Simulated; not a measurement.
Ga2AsP:

```
As Ga P
1.0
     1.96511    1.13456    6.41726
    -1.96511    1.13456    6.41726
     0.00000   -2.26911    6.41726
As Ga P
1 2 1
Direct
  0.87507 0.87507 0.87507
  0.49751 0.49751 0.49751
  0.00244 0.00244 0.00244
  0.37498 0.37498 0.37498
```

The cell comes from a database or a generator and needn't be the stable form of this composition.

A run of the program on this cell left the log below. Logs are shortened: lines on timing, memory, paths and dates and some standing lists are left out, and cuts for length are marked.

```text
Warning: RAYON_NUM_THREADS=2 ignored (pool sized by the plan → 2); use --threads N
basis.fft_grid_basis auto: the FFT boxes are laid along the combinations [[1, 0, -1], [0, 1, -1], [0, 0, 1]] of the cell's own vectors, 3.930, 3.930 and 6.807 Å long. The dense box has 27×27×48 points. Along the cell's own vectors, as sized, it would have 48×48×48, 3.16 times as many. Of the 6 symmetry operations that the crystal satisfies within crystal.symmetry.tolerance (time reversal apart; of a slab, those that keep its plane) the dense box along the cell's own vectors carries 6, and the one as laid loses 4 of those. basis.fft_grid_basis: typed keeps the cell's own vectors: state it where this run's energies or levels are differenced outside the engine with another run's, or held beside a run that keeps those vectors.
Engine: dft, x86_64-unknown-linux-gnu
Pseudopotentials: kind: paw
Pseudopotential: As, paw, valence charge 15, recommended cutoff 420 eV (normal), As.paw
Pseudopotential: Ga, paw, valence charge 13, recommended cutoff 420 eV (normal), Ga.paw
Pseudopotential: P, paw, valence charge 5, recommended cutoff 420 eV (normal), P.paw
Functional definition: PBEsol
  exchange = pbesol_x
  correlation = pbesol_c
Crystal: 4 atoms, lattice volume = 85.845 Å³
Basis set: ecut = 420 eV, 1701 PW (Γ), FFT grids on a1−a3, a2−a3, a3, exchange–correlation on 54×54×96 points (8 copies of the dense FFT grid, shifted against one another)
Bands: 28, of which v1, the nominal top of the filled ones, is band 23 counted from 1 (22 counted from 0)
Symmetry: 6 space group operations
Space group: R3m (ITA 160), of the structure as read, at distance tolerance 4.4e-5 Å
k-points: 65 of 512 (time reversal used)
Non-local potential: As, projectors of the file, l = 0: 2, l = 1: 2, l = 2: 3, l = 3: 1
Non-local potential: Ga, projectors of the file, l = 0: 2, l = 1: 2, l = 2: 3, l = 3: 1
Non-local potential: P, projectors of the file, l = 0: 2, l = 1: 2, l = 2: 2
PAW form: soft (Blöchl's): semilocal exchange-correlation on the pseudo side does not see the compensation charge
PAW frozen core: As, regenerated for the run's functional, and the local potential with it (the file was generated under x = pbe(κ = 0.804, μ = 0.2195149727645171), c = pbe(β = 0.06672455060314922))
[... 117 lines left out ...]
  E_paw        = -6241.938459  (= ΣΔE_a)
  E_vpaw       = -590.942618  (= ΣTr[D̂ρ^β])
  E_aug_tail   = -0.000192  (compensation charges beyond the density's cutoff)
  E_ewald      = -4201.780223
  E_core_change = 2.738480  (= ΣΔE_core)
  E_smearing   = -0.000009  (= −TS)
  E_closure    = 0.000000  (closes the sum)
  Σ components = -13039.528162   (vs F -13039.528162, Δ=0.00e0)
--- Forces (eV/Å), atoms counted from 1 ---
  atom   1  As    -0.00000000     0.00000000     0.00020486
  atom   2  Ga     0.00000000     0.00000000     0.00044173
  atom   3  Ga    -0.00000000     0.00000000    -0.00054597
  atom   4  P      0.00000000     0.00000000    -0.00010079
  max |Σ_I F_I| component: 1.72e-7 eV/Å
--- Stress (GPa, compression-positive) ---
       29.999049       0.000000       0.000000
        0.000000      29.999049      -0.000000
        0.000000      -0.000000      29.999715
  P = ⅓ Tr σ = 29.9993 GPa (299.993 kbar)
--- Band table (eV; the first three rows and the last of 65) ---
  k-point 0: bands = ["-24.2711", "-24.2660", "-24.2660", "-24.2439", "-24.2439", "-4.4809", "-4.3180", "-4.3180", "-4.2100", "-4.1728", "-4.1728", "-4.0936", "-4.0936", "-3.9706", "-3.9706", "-3.5709", "-0.7517", "2.8224", "9.4289", "9.4289", "11.0628", "11.2133", "11.2133", "12.9681", "14.1008", "14.6243", "14.6243", "14.8583"]
  k-point 1: bands = ["-24.2707", "-24.2661", "-24.2656", "-24.2440", "-24.2435", "-4.4783", "-4.3447", "-4.3069", "-4.2068", "-4.1826", "-4.1683", "-4.1101", "-4.0873", "-3.9782", "-3.9706", "-3.3063", "-0.6011", "3.0178", "8.0720", "9.1248", "9.6182", "10.6013", "10.6461", "13.7623", "14.4952", "14.7974", "15.3204", "15.4178"]
  k-point 2: bands = ["-24.2700", "-24.2664", "-24.2648", "-24.2443", "-24.2425", "-4.4843", "-4.3857", "-4.2813", "-4.2102", "-4.1904", "-4.1575", "-4.1128", "-4.0727", "-3.9947", "-3.9679", "-2.6098", "-0.1929", "3.4634", "6.1319", "7.2966", "8.5496", "9.5783", "9.6086", "13.3222", "14.1271", "15.4823", "16.7706", "16.8646"]
  k-point 64: bands = ["-24.2710", "-24.2660", "-24.2660", "-24.2439", "-24.2439", "-4.4630", "-4.3138", "-4.3138", "-4.2886", "-4.1585", "-4.1585", "-4.1108", "-4.1108", "-3.9727", "-3.9727", "-2.6316", "-2.4315", "6.2278", "6.5349", "9.7324", "9.7324", "10.5514", "10.5514", "13.2151", "13.9610", "15.4027", "15.4027", "16.2274"]
--- Relaxed structure (6 steps of the walk, 6 accepted, 2 SCFs on fresh bases) ---
  F+E_penalty+E_count = -13039.52816222 eV   max|allowed force component| = 5.459e-4 eV/Å   (the final SCF, on the basis selected at the relaxed cell)
  cell:  # Å, volume = 67.6306 Å³
    - [1.8144445404728766, 1.047570043871662, 5.930140098098337]
    - [-1.8144445404728766, 1.047570043871662, 5.930140098098337]
    - [1.2876576714008555e-17, -2.095140087743324, 5.930140098098337]
  atoms:
    - { symbol: As, position: [0.8759312186476954, 0.8759312186476954, 0.8759312186476954] }
    - { symbol: Ga, position: [0.4969052698350871, 0.4969052698350871, 0.4969052698350871] }
    - { symbol: Ga, position: [0.003043299171816566, 0.003043299171816566, 0.003043299171816566] }
    - { symbol: P, position: [0.37412022234540054, 0.37412022234540054, 0.37412022234540054] }
```

Q: What input gives this log?

A: Relaxation of cell and atoms with PBEsol, no spin polarisation. The files as run (others can give the same):

input.yaml
```yaml
crystal:
  lattice:
    - [1.965109438, 1.134556463, 6.4172648725]
    - [-1.965109438, 1.134556463, 6.4172648725]
    - [0.0, -2.269112926, 6.4172648725]
  atoms:
    - { symbol: As, position: [0.87506653, 0.87506653, 0.87506653] }
    - { symbol: Ga, position: [0.49750896, 0.49750896, 0.49750896] }
    - { symbol: Ga, position: [0.0024443, 0.0024443, 0.0024443] }
    - { symbol: P, position: [0.37498022, 0.37498022, 0.37498022] }
hamiltonian:
  xc: pbesol
  pseudopotentials: { kind: paw }
kpoints:
  mp_grid: { grid: [8, 8, 8] }
scf:
  occupations: { method: fermi_dirac, width: 0.05 }
output:
  forces: true
  stress: true
  eigenvalues: true
relax:
  f_tol: 0.01
  max_steps: 40
  cell: { stress_tol: 0.05, p_target: 30.0 }
```

Potentials or basis: built-in PAW.
Command:
```bash
$ dft run input.yaml --threads 2 --pin off --max-ram 5632MiB --backend cpu --events-out ev --progress --plain --runs-dir out
```

Caveat: the volume moved by over 15 %; the plane-wave basis is chosen anew once the cell has moved, so the energies of steps on either side of that aren't comparable; the PAW data sets come from PBE, with cores solved anew for the run's functional, which leaves a small shift of forces and pressure.

Run time: the PBEsol cell relaxation behind this (4 atoms in its input) needed 27 s (wall time) on 2 threads of Intel Xeon 6975P-C (Granite Rapids), with a peak memory of 0.51 GiB. The host was shared with other jobs. The program was a development build.
